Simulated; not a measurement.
## SnO2: the effect of functional

The system is SnO2.

```
Sn O
1.0
     1.60624    0.92736    4.76837
    -1.60624    0.92736    4.76837
     0.00000   -1.85473    4.76837
Sn O
1 2
Direct
  0.50000 0.50000 0.50000
  0.76283 0.76283 0.76283
  0.23717 0.23717 0.23717
```

Measurements of this composition are mostly on another form, of space group No. 136.

The cell isn't the ideal one: volume scaled by 0.98.

Alike in all runs:

| Property | Result |
| --- | --- |
| Program | unnamed code |
| Task | single point |
| Potentials or basis | all-electron LAPW, scalar-relativistic |
| Cutoff | 358 eV (chosen from the basis error) |
| Basis error allowed | 0.002 eV/atom |
| k mesh | 10 × 10 × 10 |
| Occupations | fermi-dirac, width 0.05 eV |
| Spin | no spin polarisation |

One run gave: gap on the mesh 2.58 eV; pressure -4.3 GPa; largest force 0.42 eV/Å. Which functional did it use?
A. r2SCAN
B. PBEsol
C. LDA

A.

| functional | gap on the mesh (eV) | pressure (GPa) | largest force (eV/Å) |
| --- | --- | --- | --- |
| LDA | 1.90 | -6.5 | 0.47 |
| PBEsol | 2.00 | -2.4 | 0.19 |
| r2SCAN | 2.58 | -4.3 | 0.42 |

Caveats: spin-orbit coupling is left out, which moves the levels of the heavy elements.

A k mesh can miss the band edges.

Runs at the PBE level aren't shown here.

Wall time of the runs with 3 atoms in the input: PBEsol single point, 25 s; LDA single point, 28 s; r2SCAN single point, 31 s. They ran on 2 threads of Intel Xeon at 2.7 GHz. Launch command: `dft run input.yaml --threads 2 --pin off --max-ram 6144MiB --backend cpu --events-out ev --progress --plain --runs-dir out`. This isn't a like-for-like benchmark. The hosts were shared with other jobs. The program was a development build.
